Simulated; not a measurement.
The following input was run with an electronic-structure code.

```yaml
crystal:
  lattice:
    - [5.0407678765, -1.8020628704, 0.005616709]
    - [5.0407678765, 1.8020628704, 0.005616709]
    - [-4.1577393135, 0.0, 7.0567984404]
  atoms:
    - { symbol: Ta, position: [0.8487949669, 0.8487949669, 0.8108146694] }
    - { symbol: Ta, position: [0.1512050331, 0.1512050331, 0.1891853306] }
    - { symbol: Sb, position: [0.1476777103, 0.1476777103, 0.5343691212] }
    - { symbol: Sb, position: [0.8523222897, 0.8523222897, 0.4656308788] }
    - { symbol: Sb, position: [0.4047599011, 0.4047599011, 0.111942038] }
    - { symbol: Sb, position: [0.5952400989, 0.5952400989, 0.888057962] }
basis:
  ecutwfc: 500
kpoints:
  mp_grid: { grid: [10, 10, 6] }
hamiltonian:
  xc: r2scan
scf:
  occupations: { method: gaussian, width: 0.1 }
output:
  forces: true
  stress: true
  eigenvalues: true
relax:
  adjacent_minimum: "off"
  f_tol: 0.01
  max_steps: 30
  cell: { stress_tol: 0.1, fix: [volume] }
```

Launched with
```bash
dft run input.yaml --threads 2 --pin off --max-ram 5120MiB --backend cpu --events-out ev --progress --plain --runs-dir out
```

The calculation used an electronic-structure code, DFT r2SCAN, scalar-relativistic, plane waves, PAW.

Abridged output (iterations and final results):

```
SCF iter   1: F=—  HF=-45885.878468 eV  |F-HF|=—  |Δ(HF+E_count)|=         —  Δρ=6.70e-3  dr2=2.71e-2  dr2_τ=3.99e-2  ethr=1.77e-3  ⟨swp⟩=7.0  Hψ=38198  notcnv=0
SCF iter   2: F=—  HF=-45886.020606 eV  |F-HF|=—  |Δ(HF+E_count)|=   1.42e-1  Δρ=4.42e-3  dr2=1.46e-2  dr2_τ=5.50e-4  ethr=3.15e-5  ⟨swp⟩=2.0  Hψ=18442  notcnv=0  defer=478
SCF iter   3: F=—  HF=-45886.028973 eV  |F-HF|=—  |Δ(HF+E_count)|=   8.37e-3  Δρ=6.85e-4  dr2=1.35e-3  dr2_τ=3.12e-4  ethr=1.69e-5  ⟨swp⟩=2.0  Hψ=15489  notcnv=0  defer=478
SCF iter   4: F=—  HF=-45886.029089 eV  |F-HF|=—  |Δ(HF+E_count)|=   1.15e-4  Δρ=3.08e-4  dr2=1.99e-4  dr2_τ=1.05e-5  ethr=1.57e-6  ⟨swp⟩=2.0  Hψ=10266  notcnv=0  defer=478
SCF iter   5: F=—  HF=-45886.029142 eV  |F-HF|=—  |Δ(HF+E_count)|=   5.36e-5  Δρ=1.10e-4  dr2=2.98e-5  dr2_τ=1.12e-6  ethr=2.31e-7  ⟨swp⟩=2.0  Hψ=10712  notcnv=0  defer=478
SCF iter   6: F=—  HF=-45886.029193 eV  |F-HF|=—  |Δ(HF+E_count)|=   5.06e-5  Δρ=3.31e-5  dr2=1.34e-6  dr2_τ=3.96e-8  ethr=3.46e-8  ⟨swp⟩=2.0  Hψ=11051  notcnv=0  defer=478
SCF iter   7: F=—  HF=-45886.029193 eV  |F-HF|=—  |Δ(HF+E_count)|=   5.44e-7  Δρ=9.47e-6  dr2=1.23e-7  dr2_τ=3.78e-9  ethr=1.56e-9  ⟨swp⟩=2.0  Hψ=14490  notcnv=0  defer=478
SCF iter   8: F=-45886.029194 eV  HF=-45886.029194 eV  |F-HF|=2.40e-10  |Δ(HF+E_count)|=   7.65e-8  Δρ=2.00e-6  dr2=7.75e-9  dr2_τ=2.49e-10  ethr=1.16e-10  ⟨swp⟩=10.3  Hψ=34022  notcnv=0
SCF 1 converged in 8 iterations: F = -45886.029194 eV  dr2 = 7.75e-9
relax step   1: F+E_penalty+E_count = -45886.02919356 eV  Δ(F+E_penalty+E_count) = +0.000e0 eV  max|allowed force component| = 1.445e-1 eV/Å  Δτ_max = 0.0000 Å  P = +8.006 GPa  Ω = 128.289 Å³  fix = [volume]  reactions: volume +8.006 GPa (8 SCF iters, dr2 threshold 1.00e-7 eV, accepted)
Basis set: ecut = 500 eV, 3265 PW (Γ), exchange–correlation on 160×160×240 points (64 copies of the dense FFT grid, shifted against one another)
Initial density: handed on by an earlier stage of this run
Initial wavefunctions: those handed on with the density
SCF iter   1: F=—  HF=-45885.823419 eV  |F-HF|=—  |Δ(HF+E_count)|=         —  Δρ=3.08e-3  dr2=8.95e-3  dr2_τ=1.95e-1  ethr=1.00e-5  ⟨swp⟩=2.0  Hψ=48462  notcnv=0
SCF iter   2: F=—  HF=-45885.981728 eV  |F-HF|=—  |Δ(HF+E_count)|=   1.58e-1  Δρ=2.36e-3  dr2=7.51e-3  dr2_τ=1.37e-4  ethr=1.00e-5  ⟨swp⟩=3.0  Hψ=18478  notcnv=0
SCF iter   3: F=—  HF=-45885.981876 eV  |F-HF|=—  |Δ(HF+E_count)|=   1.48e-4  Δρ=1.18e-3  dr2=2.49e-3  dr2_τ=3.03e-5  ethr=8.73e-6  ⟨swp⟩=1.8  Hψ=9193  notcnv=0
SCF iter   4: F=—  HF=-45885.981938 eV  |F-HF|=—  |Δ(HF+E_count)|=   6.23e-5  Δρ=2.47e-4  dr2=1.69e-4  dr2_τ=1.73e-5  ethr=2.89e-6  ⟨swp⟩=2.0  Hψ=10790  notcnv=0
SCF iter   5: F=—  HF=-45885.981992 eV  |F-HF|=—  |Δ(HF+E_count)|=   5.34e-5  Δρ=9.33e-5  dr2=2.59e-5  dr2_τ=5.97e-7  ethr=1.96e-7  ⟨swp⟩=2.0  Hψ=11314  notcnv=0
SCF iter   6: F=—  HF=-45885.981995 eV  |F-HF|=—  |Δ(HF+E_count)|=   3.61e-6  Δρ=2.65e-5  dr2=1.58e-6  dr2_τ=4.45e-8  ethr=3.01e-8  ⟨swp⟩=2.0  Hψ=11472  notcnv=0
SCF iter   7: F=-45885.981996 eV  HF=-45885.981996 eV  |F-HF|=8.87e-8  |Δ(HF+E_count)|=   2.81e-7  Δρ=1.06e-5  dr2=2.50e-7  dr2_τ=3.86e-9  ethr=6.98e-10  ⟨swp⟩=7.2  Hψ=35184  notcnv=0
SCF 2 converged in 7 iterations: F = -45885.981996 eV  dr2 = 2.50e-7
relax step   2: F+E_penalty+E_count = -45885.98199556 eV  Δ(F+E_penalty+E_count) = +4.720e-2 eV  max|allowed force component| = 4.943e-1 eV/Å  Δτ_max = 0.0712 Å  P = +6.488 GPa  Ω = 128.289 Å³  fix = [volume]  (7 SCF iters, dr2 threshold 6.00e-7 eV, rejected (line search))
SCF iter   1: F=—  HF=-45885.936151 eV  |F-HF|=—  |Δ(HF+E_count)|=         —  Δρ=2.58e-3  dr2=8.71e-3  dr2_τ=1.21e-1  ethr=1.04e-5  ⟨swp⟩=2.4  Hψ=44912  notcnv=0
SCF iter   2: F=—  HF=-45886.033611 eV  |F-HF|=—  |Δ(HF+E_count)|=   9.75e-2  Δρ=1.77e-3  dr2=4.51e-3  dr2_τ=1.55e-4  ethr=1.01e-5  ⟨swp⟩=2.6  Hψ=17412  notcnv=0
SCF iter   3: F=—  HF=-45886.033701 eV  |F-HF|=—  |Δ(HF+E_count)|=   8.99e-5  Δρ=9.32e-4  dr2=1.54e-3  dr2_τ=8.37e-6  ethr=5.24e-6  ⟨swp⟩=1.0  Hψ=8944  notcnv=0
SCF iter   4: F=—  HF=-45886.033700 eV  |F-HF|=—  |Δ(HF+E_count)|=   2.79e-7  Δρ=1.39e-4  dr2=4.12e-5  dr2_τ=1.04e-6  ethr=1.79e-6  ⟨swp⟩=2.0  Hψ=10976  notcnv=0
SCF iter   5: F=—  HF=-45886.033709 eV  |F-HF|=—  |Δ(HF+E_count)|=   8.32e-6  Δρ=4.68e-5  dr2=7.45e-6  dr2_τ=2.57e-7  ethr=4.79e-8  ⟨swp⟩=2.0  Hψ=11479  notcnv=0
SCF iter   6: F=—  HF=-45886.033758 eV  |F-HF|=—  |Δ(HF+E_count)|=   4.97e-5  Δρ=1.48e-5  dr2=6.43e-7  dr2_τ=3.44e-8  ethr=8.66e-9  ⟨swp⟩=2.0  Hψ=11526  notcnv=0
SCF iter   7: F=—  HF=-45886.033758 eV  |F-HF|=—  |Δ(HF+E_count)|=   8.22e-8  Δρ=6.56e-6  dr2=1.04e-7  dr2_τ=1.75e-9  ethr=7.48e-10  ⟨swp⟩=2.0  Hψ=12908  notcnv=0
SCF iter   8: F=—  HF=-45886.033758 eV  |F-HF|=—  |Δ(HF+E_count)|=   2.32e-9  Δρ=2.43e-6  dr2=1.11e-8  dr2_τ=3.75e-10  ethr=1.21e-10  ⟨swp⟩=2.6  Hψ=13955  notcnv=0
SCF iter   9: F=—  HF=-45886.033758 eV  |F-HF|=—  |Δ(HF+E_count)|=   1.26e-9  Δρ=1.00e-6  dr2=1.90e-9  dr2_τ=4.50e-11  ethr=1.29e-11  ⟨swp⟩=2.0  Hψ=11231  notcnv=0
SCF iter  10: F=-45886.033758 eV  HF=-45886.033758 eV  |F-HF|=7.28e-12  |Δ(HF+E_count)|=  1.46e-11  Δρ=2.36e-7  dr2=8.99e-11  dr2_τ=3.31e-12  ethr=1.00e-12  ⟨swp⟩=3.3  Hψ=33995  notcnv=0
SCF 3 converged in 10 iterations: F = -45886.033758 eV  dr2 = 8.99e-11
relax step   3: F+E_penalty+E_count = -45886.03375847 eV  Δ(F+E_penalty+E_count) = -4.565e-3 eV  max|allowed force component| = 6.885e-3 eV/Å  Δτ_max = 0.0160 Å  P = +7.623 GPa  Ω = 128.289 Å³  fix = [volume]  reactions: volume +7.623 GPa (10 SCF iters, accepted)
Initial wavefunctions: pseudopotential atomic-orbital guess (no wavefunctions were taken with the density)
SCF iter   1: F=—  HF=-45886.033710 eV  |F-HF|=—  |Δ(HF+E_count)|=         —  Δρ=1.77e-5  dr2=1.07e-8  dr2_τ=4.65e-8  ethr=2.41e-8  ⟨swp⟩=4.0  Hψ=65452  notcnv=0
SCF iter   2: F=—  HF=-45886.033760 eV  |F-HF|=—  |Δ(HF+E_count)|=   4.95e-5  Δρ=8.99e-6  dr2=2.84e-9  dr2_τ=1.94e-8  ethr=1.25e-11  ⟨swp⟩=2.9  Hψ=16677  notcnv=0
SCF iter   3: F=-45886.033761 eV  HF=-45886.033761 eV  |F-HF|=5.82e-11  |Δ(HF+E_count)|=   9.78e-7  Δρ=2.45e-7  dr2=3.96e-11  dr2_τ=5.03e-11  ethr=1.00e-12  ⟨swp⟩=5.2  Hψ=46024  notcnv=0
SCF 4 converged in 3 iterations: F = -45886.033761 eV  dr2 = 3.96e-11
SCF converged after 3 iterations
Free energy (F): -45886.033761 eV
Harris-Foulkes:  -45886.033761 eV  (|F-HF|=5.82e-11)
Internal energy: -45886.029832 eV  (E = F + TS)
E sigma→0 (E₀):  -45886.031797 eV
Entropy (-TS):   -0.003928 eV (-0.655 meV/atom)
Fermi energy:    15.505792 eV
--- Per-component energies (eV) ---
  E_band       = -723.195867
  E_kinetic    = 1574.170270
  E_local      = -6615.251393  (includes V_loc(G=0)·N_el)
  E_nonlocal   = 1489.252634
  E_hartree    = 2962.557595
  E_xc         = -923.999293
  E_vxc        = -862.889790  (∫ρ·V_xc dr)
  E_paw        = -35262.506578  (= ΣΔE_a)
  E_vpaw       = -2283.455276  (= ΣTr[D̂ρ^β])
  E_aug_tail   = 0.000158  (compensation charges beyond the density's cutoff)
  E_vtau       = 49.862223  (kinetic-family band-sum trace: ∫τ·v_τ [+ j·A + Jᵃ·Aᵃ] dr)
  E_ewald      = -9110.764812
  E_core_change = 0.511587  (= ΣΔE_core)
  E_smearing   = -0.003928  (= −TS)
--- Forces (eV/Å), atoms counted from 1 ---
  atom   1  Ta     0.00121912     0.00000000     0.00416378
  atom   2  Ta    -0.00121912     0.00000000    -0.00416378
  atom   3  Sb     0.00514757     0.00000000     0.00204319
  atom   4  Sb    -0.00514757     0.00000000    -0.00204319
  atom   5  Sb     0.00688518     0.00000000    -0.00190768
  atom   6  Sb    -0.00688518     0.00000000     0.00190768
--- Stress (GPa, compression-positive) ---
        7.631493       0.000000       0.028481
        0.000000       7.625064       0.000000
        0.028481       0.000000       7.612161
  P = ⅓ Tr σ = 7.6229 GPa (76.229 kbar)
--- Band table (eV; the first three rows and the last of 172) ---
  k-point 0: bands = ["-54.4728", "-54.4608", "-20.4631", "-20.4209", "-20.3911", "-20.3860", "-20.3588", "-20.2263", "-14.6290", "-14.5185", "-14.5006", "-14.4672", "-14.4260", "-14.3971", "-14.3804", "-14.3790", "-14.3716", "-14.3160", "-14.2548", "-14.2439", "-14.2309", "-14.2167", "-14.1991", "-14.1940", "-14.1902", "-14.1856", "-14.1757", "-14.1326", "1.6511", "4.0287", "5.7039", "7.4742", "9.0371", "9.9080", "10.7050", "12.2538", "13.3462", "13.5029", "13.5510", "13.6818", "14.2941", "14.4728", "14.8225", "16.1791", "17.1994", "17.8071", "18.1170", "18.7358", "18.8574", "19.1802", "19.8760", "19.9726"]
  k-point 1: bands = ["-54.4728", "-54.4608", "-20.4630", "-20.4207", "-20.3914", "-20.3858", "-20.3590", "-20.2264", "-14.6290", "-14.5186", "-14.5005", "-14.4670", "-14.4260", "-14.3971", "-14.3799", "-14.3790", "-14.3716", "-14.3158", "-14.2554", "-14.2442", "-14.2308", "-14.2167", "-14.1989", "-14.1943", "-14.1903", "-14.1855", "-14.1755", "-14.1326", "1.7398", "3.7189", "5.9229", "7.5131", "9.1327", "9.9788", "10.6689", "12.3875", "13.0387", "13.3439", "13.6101", "13.7516", "14.1892", "14.4416", "14.7794", "16.3094", "17.2899", "17.4596", "18.0783", "18.7251", "18.8255", "19.1858", "19.9389", "20.2277"]
  k-point 2: bands = ["-54.4728", "-54.4608", "-20.4626", "-20.4201", "-20.3921", "-20.3854", "-20.3594", "-20.2266", "-14.6290", "-14.5187", "-14.5003", "-14.4667", "-14.4260", "-14.3972", "-14.3791", "-14.3790", "-14.3715", "-14.3156", "-14.2565", "-14.2446", "-14.2308", "-14.2167", "-14.1986", "-14.1951", "-14.1906", "-14.1854", "-14.1752", "-14.1328", "1.9880", "3.1552", "6.2082", "7.5837", "9.4619", "10.1204", "10.6205", "12.1574", "12.7879", "13.2997", "13.5359", "13.6970", "14.1789", "14.4713", "14.7282", "16.1281", "17.2669", "17.4847", "17.9567", "18.6526", "18.8215", "19.1111", "20.0099", "20.3052"]
  k-point 171: bands = ["-54.4728", "-54.4608", "-20.4642", "-20.4245", "-20.3932", "-20.3848", "-20.3581", "-20.2267", "-14.6649", "-14.6075", "-14.4891", "-14.4316", "-14.4046", "-14.3899", "-14.3742", "-14.3491", "-14.3397", "-14.3273", "-14.2642", "-14.2535", "-14.2236", "-14.2089", "-14.2009", "-14.1995", "-14.1973", "-14.1792", "-14.1569", "-14.1443", "3.1426", "3.5149", "5.2283", "5.2531", "8.7852", "9.2556", "12.8359", "13.3779", "13.5022", "13.6173", "13.7679", "14.2111", "14.7826", "14.8894", "15.5605", "15.8618", "16.6722", "17.2449", "17.2635", "18.5592", "18.7401", "18.9794", "19.6906", "20.2602"]
--- Relaxed structure (3 steps of the walk, 2 accepted, 1 SCFs on fresh bases) ---
  F+E_penalty+E_count = -45886.03376073 eV   max|allowed force component| = 6.885e-3 eV/Å   (the final SCF, on the basis selected at the relaxed cell)
  cell:  # Å, volume = 128.2890 Å³
    - [5.05250222, -1.79578045, 0.01045285]
    - [5.05250222, 1.79578045, 0.01045285]
    - [-4.16065249, 0.0, 7.06106998]
  atoms:
    - { symbol: Ta, position: [0.84861955, 0.84861955, 0.81097365] }
    - { symbol: Ta, position: [0.15138044, 0.15138044, 0.18902634] }
    - { symbol: Sb, position: [0.14706326, 0.14706326, 0.53396529] }
    - { symbol: Sb, position: [0.85293673, 0.85293673, 0.46603470] }
    - { symbol: Sb, position: [0.40489895, 0.40489895, 0.11397179] }
    - { symbol: Sb, position: [0.59510104, 0.59510104, 0.88602820] }
```

The relaxation met its thresholds.

Time: 5.2 min on 2 threads of Arm Neoverse V1 (shared host), peak memory 1.5 GiB.

Spin–orbit coupling is left out, which can shift energies with elements as heavy as these.